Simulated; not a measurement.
## A crystal of cell content C8H8Cl16 at more than one level of theory

Plane-wave PAW calculations, scalar-relativistic unless spin-orbit coupling is named; Γ-centred meshes, relaxations with the symmetry kept. Pressure is positive in compression. No spin polarisation at the first level.

Settings: cutoff 420 eV, Γ-centred mesh 4×2×4 on the computed 32-atom cell, Gaussian smearing of 0.02 eV; no spin polarisation.

Structure relaxed with PBE+D3(BJ):

```yaml
crystal:
  lattice:
    - [5.88931, 0.00000, -0.01377]
    - [0.00000, 12.20049, 0.00000]
    - [-3.11545, 0.00000, 8.32265]
  atoms:
    - { symbol: H, position: [0.08704, 0.63999, 0.40545] }
    - { symbol: H, position: [0.91296, 0.13999, 0.09455] }
    - { symbol: H, position: [0.91296, 0.36001, 0.59455] }
    - { symbol: H, position: [0.08704, 0.86001, 0.90545] }
    - { symbol: H, position: [0.39254, 0.59084, 0.49198] }
    - { symbol: H, position: [0.60746, 0.09084, 0.00802] }
    - { symbol: H, position: [0.60746, 0.40916, 0.50802] }
    - { symbol: H, position: [0.39254, 0.90916, 0.99198] }
    - { symbol: C, position: [0.28844, 0.64171, 0.24526] }
    - { symbol: C, position: [0.71156, 0.14171, 0.25474] }
    - { symbol: C, position: [0.71156, 0.35829, 0.75474] }
    - { symbol: C, position: [0.28844, 0.85829, 0.74526] }
    - { symbol: C, position: [0.22869, 0.59126, 0.38393] }
    - { symbol: C, position: [0.77131, 0.09126, 0.11607] }
    - { symbol: C, position: [0.77131, 0.40874, 0.61607] }
    - { symbol: C, position: [0.22869, 0.90874, 0.88393] }
    - { symbol: Cl, position: [0.41134, 0.77517, 0.31117] }
    - { symbol: Cl, position: [0.58866, 0.27517, 0.18883] }
    - { symbol: Cl, position: [0.58866, 0.22483, 0.68883] }
    - { symbol: Cl, position: [0.41134, 0.72483, 0.81117] }
    - { symbol: Cl, position: [0.02149, 0.65538, 0.07077] }
    - { symbol: Cl, position: [0.97851, 0.15538, 0.42923] }
    - { symbol: Cl, position: [0.97851, 0.34462, 0.92923] }
    - { symbol: Cl, position: [0.02149, 0.84462, 0.57077] }
    - { symbol: Cl, position: [0.51007, 0.56306, 0.19831] }
    - { symbol: Cl, position: [0.48993, 0.06306, 0.30169] }
    - { symbol: Cl, position: [0.48993, 0.43694, 0.80169] }
    - { symbol: Cl, position: [0.51007, 0.93694, 0.69831] }
    - { symbol: Cl, position: [0.12074, 0.45391, 0.34320] }
    - { symbol: Cl, position: [0.87926, 0.95391, 0.15680] }
    - { symbol: Cl, position: [0.87926, 0.54609, 0.65680] }
    - { symbol: Cl, position: [0.12074, 0.04609, 0.84320] }
```

Q: What changes with PBE (relaxed anew)?

A:
```
     level cell cutoff (eV) k mesh primitive cell V (Å³/atom) P (GPa; residual where relaxed) gap on mesh (eV)
PBE+D3(BJ) relaxed          420   4×2×4   a = 5.89 Å, b = 12.20 Å, c = 8.89 Å, α = 90.00°, β = 110.66°, γ = 90.00°         18.7                             0.01              4.53
       PBE  relaxed          420   4×2×4  a = 6.29 Å, b = 13.09 Å, c = 10.15 Å, α = 90.00°, β = 113.33°, γ = 90.00°         24.0                             0.03              4.78
```

The volumes differ by 28 %: in a crystal of weakly bound units the cell follows the treatment of dispersion, and a level without it swells.

Cost: 2 runs of about 32 core-minutes in all, on Intel Xeon Platinum 8488C (Sapphire Rapids) (shared hosts).